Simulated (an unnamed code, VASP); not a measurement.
This is a calculation of Cs2AgBiBr6 for the unnamed code.

The input input.yaml:

```yaml
crystal:
  lattice:
    - [0.0, 5.6161, 5.6161]
    - [5.6161, 0.0, 5.6161]
    - [5.6161, 5.6161, 0.0]
  atoms:
    - { symbol: Bi, position: [0.0, 0.0, 0.0] }
    - { symbol: Cs, position: [0.75, 0.75, 0.75] }
    - { symbol: Cs, position: [0.25, 0.25, 0.25] }
    - { symbol: Ag, position: [0.5, 0.5, 0.5] }
    - { symbol: Br, position: [0.74945, 0.74945, 0.25055] }
    - { symbol: Br, position: [0.25055, 0.25055, 0.74945] }
    - { symbol: Br, position: [0.74945, 0.25055, 0.25055] }
    - { symbol: Br, position: [0.74945, 0.25055, 0.74945] }
    - { symbol: Br, position: [0.25055, 0.74945, 0.74945] }
    - { symbol: Br, position: [0.25055, 0.74945, 0.25055] }
hamiltonian:
  xc: rpbe
  pseudopotentials: { kind: paw }
kpoints:
  mp_grid: { grid: [3, 3, 3] }
scf:
  occupations: { method: fermi_dirac, width: 0.05 }
output:
  forces: true
  stress: true
  eigenvalues: true
relax:
  f_tol: 0.01
  max_steps: 40
  cell: { stress_tol: 0.05 }
```

Potentials or basis: unnamed-code PAW.

Command:

```bash
$ dft run input.yaml --threads 4 --pin off --max-ram 11264MiB --backend cpu --events-out ev --progress --plain --runs-dir out
```

Q: Translate it to VASP 6.6.1. Potentials there: VASP PAW PBE potentials, release 64 (Bi_d, Cs_sv, Ag, Br).

A: As run (the cutoff follows the program's own potentials):

The input INCAR:

```
SYSTEM = Cs2AgBiBr6
PREC = Accurate
ENCUT = 600
EDIFF = 1E-6
ISMEAR = -1
SIGMA = 0.05
LREAL = .False.
LASPH = .True.
NELM = 60
ALGO = Fast
ISIF = 3
LWAVE = .False.
LCHARG = .False.
GGA = RP
IBRION = 2
NSW = 40
EDIFFG = -0.005
```

Contents of KPOINTS:

```
Automatic mesh
0
Gamma
  3 3 3
  0 0 0
```

The input POSCAR:

```
Cs2AgBiBr6
1.0
    0.0000000000      5.6161000000      5.6161000000
    5.6161000000      0.0000000000      5.6161000000
    5.6161000000      5.6161000000      0.0000000000
Bi Cs Ag Br
1 2 1 6
Direct
    0.0000000000      0.0000000000      0.0000000000
    0.7500000000      0.7500000000      0.7500000000
    0.2500000000      0.2500000000      0.2500000000
    0.5000000000      0.5000000000      0.5000000000
    0.7494500000      0.7494500000      0.2505500000
    0.2505500000      0.2505500000      0.7494500000
    0.7494500000      0.2505500000      0.2505500000
    0.7494500000      0.2505500000      0.7494500000
    0.2505500000      0.7494500000      0.7494500000
    0.2505500000      0.7494500000      0.2505500000
```

Potentials or basis: VASP PAW PBE potentials, release 64 (Bi_d, Cs_sv, Ag, Br).

The run is started by

```sh
$ cat potpaw_PBE.64/Bi_d/POTCAR potpaw_PBE.64/Cs_sv/POTCAR potpaw_PBE.64/Ag/POTCAR potpaw_PBE.64/Br/POTCAR > POTCAR
$ mpirun -np 1 vasp_std > vasp.out
```

Both were run:

|  | VASP | unnamed code | unnamed code less VASP |
| --- | --- | --- | --- |
| gap on the k mesh at the Fermi level, each at its own relaxed structure (eV) | 2.06 | 2.07 | +0.001 |
| relaxed volume (Å³/atom) | 41.06 | 41.05 | -0.011 |
| relaxed cell length with the largest relative difference (Å) | 8.343 | 8.342 | -0.0007 |
| energy change over the relaxation (meV/atom) | -51 | -51 | -0.3 |

The two sets of potentials don't hold the same shells in valence.

Caveats: the volume moved by over 15 %; spin-orbit coupling is left out, which as a rule narrows the gap of such compounds by several tenths of an eV; the PAW data sets were made with another functional, which shifts forces and pressure a little (VASP); an odd mesh through Γ misses points on the zone boundary, where band edges often lie (VASP); odd divisions of the mesh miss points on the zone boundary, where band edges often lie, so the gap on the mesh can be too wide (unnamed code); the plane-wave basis is chosen anew once the cell has moved, so the energies of steps on either side of that aren't comparable (unnamed code); the PAW data sets come from PBE, with cores solved anew for the run's functional, which leaves a small shift of forces and pressure (unnamed code). Expect the measured gap to be larger: semilocal functionals such as RPBE lack the derivative discontinuity.

Time and hardware:

|  | unnamed code | VASP |
| --- | --- | --- |
| wall time | 7.6 s | not given |
| run on | 4 threads | 1 core |
| processor | Intel Xeon Platinum 8488C (Sapphire Rapids) | Intel Xeon 6975P-C (Granite Rapids) |
| launch command | `dft run input.yaml --threads 4 --pin off --max-ram 11264MiB --backend cpu --events-out ev --progress --plain --runs-dir out` | `mpirun -np 1 vasp_std > vasp.out` |

Each time is that of a single run on a host shared with other jobs, which can slow it. The unnamed code's time covers its whole relaxation, of 5 steps. The unnamed code was a development build. These times show the scale of the cost.
